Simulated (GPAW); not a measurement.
Runs of GPAW 26.7.0 on TiSe2. The structure is trigonal, space group P-3m1 (No. 164). The conventional cell has a = 3.536 Å, b = 3.536 Å, c = 6.004 Å, α = 90.00°, β = 90.00°, γ = 120.00°. Around Se (site symmetry 3m) lie 3 Ti at 2.55 Å. Ti (site symmetry -3m) has 6 Se at 2.55 Å as nearest neighbours. 

```csv
task,level,potentials or basis,spin,cell,k mesh,cutoff (eV),smearing,maxiter,mixer,band path,band points,spin axis theta (degrees),mesh quality,gap on the mesh (eV),pressure (GPa),largest force (eV/Å)
electron localisation function,BP86,"PAW data sets generated in the run's folder for this functional, pw",off,as given,5 × 5 × 3,510,fermi-dirac 0.01 eV,150,pulay beta=0.02 nmaxold=8 weight=100.0,-,-,-,coarse,none,1.8,0.15
band structure,vdW-DF,"GPAW PAW data sets (gpaw-data 1.2.1), pw","SOC, no magnetisation",as given,6 × 6 × 3,600,fermi-dirac 0.05 eV,150,-,"GMKGALHA,LM,KH",100,0,not flagged,-,-,0.41
single point,PBE0-1/3,"GPAW PAW data sets (gpaw-data 1.2.1), pw",off,as given,3 × 3 × 2,450,fermi-dirac 0.05 eV,60,-,-,-,-,coarse,(a),-,-
relaxation of cell and atoms,revPBE,"the program's PAW data sets (release 1.2.1) made for this functional, pw",off,relaxed,6 × 6 × 3,600,fermi-dirac 0.05 eV,150,-,-,-,-,not flagged,none,0.1,0.01
```

Problem. Fill in the values left out.

Solution. (a) 1.48.

Caveats: some runs use coarse meshes; the PAW data sets were made with another functional, which shifts forces and pressure a little (some runs); the cutoff is short for stress and forces, so pressures can be off by a GPa or more (some runs); spin-orbit coupling was added after a scalar SCF, so levels and gaps hold it while energy, forces, pressure and moments don't (some runs); this program's spin-orbit splittings come out too wide for heavy elements (some runs); exact exchange converges slowly with the k mesh, and this mesh is small (some runs); an odd mesh through Γ misses points on the zone boundary, where band edges often lie (some runs); the real-space grid changes only in steps as the cell moves (some runs).

A k mesh can miss the band edges, and rows without SOC leave out spin-orbit coupling on Se.

A gap of «none» marks a metal or a gap under the smearing width.

Runs at the PBE level aren't shown here.

Time and hardware: 4 timed runs behind this (inputs of 3 atoms) needed 16 s to 28 min of wall time each, on one thread of Arm Neoverse V1 or Arm Neoverse V2. Among them: vdW-DF band structure, 75 s; revPBE cell relaxation, 6.4 min; PBE0-1/3 single point, 28 min. The times give a sense of scale, and aren't a controlled comparison. The hosts were shared, so the times are rough.
